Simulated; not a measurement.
**Symmetry broken, then relaxed in Hf2N**

The calculation used DFT r2SCAN, scalar-relativistic, plane waves, PAW. The runs took a 500 eV cutoff, a Γ-centred 6×6×10 mesh and Gaussian smearing (0.15 eV). Spin–orbit coupling is left out, which can shift energies with elements as heavy as these. No spin polarisation. Energies are free energies at this smearing, counted from the undisturbed cell; pressure is positive in compression.

The starting cell (relaxed at this level; it needn't be the usual structure):

```
Hf N
1.0
     5.32511    0.00000    0.00000
     0.00000    5.32511    0.00000
     0.00000    0.00000    3.24999
Hf N
4 2
Direct
  0.29549 0.29549 0.00000
  0.70451 0.70451 0.00000
  0.79549 0.20451 0.50000
  0.20451 0.79549 0.50000
  0.00000 0.00000 0.00000
  0.50000 0.50000 0.50000
```

The atoms are displaced (Å, in the unstrained cell):

```tsv
atom	ux	uy	uz
Hf1	-0.081	-0.179	0.039
Hf2	-0.081	-0.179	0.039
Hf3	-0.081	-0.179	0.039
Hf4	-0.081	-0.179	0.039
N5	-0.081	-0.179	0.039
N6	0.406	0.893	-0.193
```

Cell and atoms are then relaxed.

Question: Does the relaxation return to the undisturbed structure?

Answer: No. It ends 6.7 meV/atom below it. The disturbance itself cost 1374.8 meV/atom. The final space group reads Pnnm (tolerance 0.05 Å) and the volume changes by -0.23 %.

Final structure:

```
Hf N
1.0
     5.18924   -0.00005    0.00002
    -0.00005    5.48437    0.00002
     0.00001    0.00001    3.23068
Hf N
4 2
Cartesian
  1.3994 1.7644 3.2307
  3.7898 3.7199 0.0000
  3.9940 0.9778 1.6153
  1.1952 4.5065 1.6154
  0.0000 5.4844 0.0000
  2.5946 2.7422 1.6153
```

The relaxation, step by step (energy from the first step; small jumps at an unchanged geometry come where the plane waves are selected anew for the new cell):

```
step  ΔE (meV/atom) largest force component (eV/Å) pressure (GPa)
   1            0.0                          20.697           35.84
   2         -718.7                           5.914            7.16
   3         -956.1                           2.729           -0.85
   4        -1098.7                           2.649           -4.91
   5        -1240.0                           2.339           -4.70
   6        -1335.6                           0.963           -4.39
   7        -1380.4                           0.156           -0.35
   8        -1381.5                           0.006            0.18
   9        -1381.5                           0.001            0.01
  10        -1381.5                           0.002           -0.03
```

Frames along the relaxation (Å, eV/Å):

```xyz
6
Lattice="5.325 0.000 0.000 0.000 5.325 0.000 0.000 0.000 3.250" Properties=species:S:1:pos:R:3:forces:R:3 pbc="T T T" step=1
Hf    1.492    1.395    0.039   -1.178   -0.447    0.285
Hf    3.670    3.573    0.039   13.341    0.582  -20.506
Hf    4.155    0.910    1.664    0.221    0.312   -0.334
Hf    1.008    4.057    1.664    1.491    0.619   -0.100
N    -0.081   -0.179    0.039   -0.288    0.317   -0.042
N     3.069    3.556    1.432  -13.587   -1.381   20.697
6
Lattice="5.426 0.006 -0.023 0.006 5.383 -0.014 -0.014 -0.009 3.406" Properties=species:S:1:pos:R:3:forces:R:3 pbc="T T T" step=2
Hf    1.446    1.394    0.053   -0.204    0.201    0.048
Hf    3.834    3.614   -0.023    5.173    0.484   -5.562
Hf    4.261    0.921    1.702   -0.311    0.404   -0.158
Hf    1.063    4.172    1.724    1.323    0.596   -0.242
N    -0.091   -0.167    0.034   -0.354    0.124    0.001
N     3.045    3.526    1.525   -5.627   -1.809    5.914
6
Lattice="5.466 -0.009 -0.054 -0.009 5.366 -0.039 -0.033 -0.024 3.405" Properties=species:S:1:pos:R:3:forces:R:3 pbc="T T T" step=3
Hf    1.440    1.419    0.037    0.034    0.719    0.009
Hf    3.944    3.580   -0.064    2.231    0.641   -2.040
Hf    4.238    0.937    1.659    0.030    0.332   -0.040
Hf    1.105    4.218    1.687    0.415    0.711   -0.173
N    -0.098   -0.121    0.030    0.019    0.121   -0.037
N     2.963    3.324    1.524   -2.729   -2.523    2.280
6
Lattice="5.456 -0.020 -0.054 -0.020 5.371 -0.041 -0.033 -0.025 3.383" Properties=species:S:1:pos:R:3:forces:R:3 pbc="T T T" step=4
Hf    1.430    1.467    0.033    0.463    1.015   -0.077
Hf    3.980    3.595   -0.073    0.159    0.307   -0.728
Hf    4.222    0.966    1.645    0.047    0.419   -0.032
Hf    1.124    4.256    1.666    0.062    0.759   -0.110
N    -0.087   -0.085    0.027    0.357    0.148   -0.079
N     2.872    3.141    1.539   -1.088   -2.649    1.025
6
Lattice="5.319 -0.059 -0.023 -0.059 5.402 -0.014 -0.014 -0.009 3.346" Properties=species:S:1:pos:R:3:forces:R:3 pbc="T T T" step=5
Hf    1.357    1.592    0.002    0.725    0.942   -0.004
Hf    3.901    3.557   -0.016   -0.368    0.300   -0.508
Hf    4.057    0.920    1.650    0.003    0.405    0.032
Hf    1.148    4.372    1.667   -0.224    0.499   -0.054
N    -0.070   -0.055    0.019    0.595    0.192   -0.124
N     2.736    2.957    1.604   -0.732   -2.339    0.658
6
Lattice="5.251 -0.071 -0.002 -0.071 5.426 0.003 -0.001 0.002 3.312" Properties=species:S:1:pos:R:3:forces:R:3 pbc="T T T" step=6
Hf    1.365    1.652   -0.004    0.596    0.917    0.023
Hf    3.845    3.598    0.007   -0.921    0.096   -0.151
Hf    4.004    0.949    1.649    0.126   -0.156    0.094
Hf    1.148    4.427    1.660   -0.081   -0.027    0.013
N    -0.049   -0.021    0.013    0.616    0.133   -0.155
N     2.633    2.784    1.644   -0.337   -0.963    0.175
6
Lattice="5.181 -0.010 0.002 -0.010 5.508 0.000 0.001 0.000 3.224" Properties=species:S:1:pos:R:3:forces:R:3 pbc="T T T" step=7
Hf    1.377    1.769    0.001    0.156    0.132   -0.003
Hf    3.794    3.728    0.000   -0.140   -0.116    0.008
Hf    3.969    0.975    1.614    0.139   -0.106   -0.009
Hf    1.201    4.522    1.613   -0.115    0.117   -0.005
N     0.002    0.000    0.000   -0.027   -0.002    0.000
N     2.587    2.751    1.612   -0.013   -0.026    0.008
6
Lattice="5.185 -0.001 0.000 -0.001 5.480 0.000 0.000 0.000 3.233" Properties=species:S:1:pos:R:3:forces:R:3 pbc="T T T" step=8
Hf    1.399    1.761    0.000   -0.006    0.002   -0.001
Hf    3.786    3.718    0.000    0.006   -0.002    0.000
Hf    3.992    0.978    1.616   -0.006   -0.002    0.000
Hf    1.193    4.502    1.617    0.006    0.003    0.000
N     0.000    0.000    0.000   -0.001   -0.001    0.000
N     2.592    2.740    1.617    0.000   -0.001    0.000
6
Lattice="5.189 0.000 0.000 0.000 5.484 0.000 0.000 0.000 3.231" Properties=species:S:1:pos:R:3:forces:R:3 pbc="T T T" step=9
Hf    1.399    1.764    0.000   -0.001    0.001    0.000
Hf    3.790    3.720    0.000    0.001    0.000    0.000
Hf    3.994    0.978    1.615    0.000   -0.001    0.000
Hf    1.195    4.507    1.615    0.001    0.001    0.000
N     0.000    0.000    0.000    0.000    0.000    0.000
N     2.595    2.742    1.615   -0.001    0.000    0.000
6
Lattice="5.189 0.000 0.000 0.000 5.484 0.000 0.000 0.000 3.231" Properties=species:S:1:pos:R:3:forces:R:3 pbc="T T T" step=10
Hf    1.399    1.764    0.000   -0.001    0.001    0.000
Hf    3.790    3.720    0.000    0.002   -0.001    0.000
Hf    3.994    0.978    1.615   -0.001   -0.001    0.000
Hf    1.195    4.507    1.615    0.001    0.001    0.000
N     0.000    0.000    0.000    0.000    0.000    0.000
N     2.595    2.742    1.615   -0.001    0.000    0.000
```

Cost: 3 runs of about 26 core-minutes in all, on Oxide Virtual Turin-like Processor (Zen 5) (shared hosts).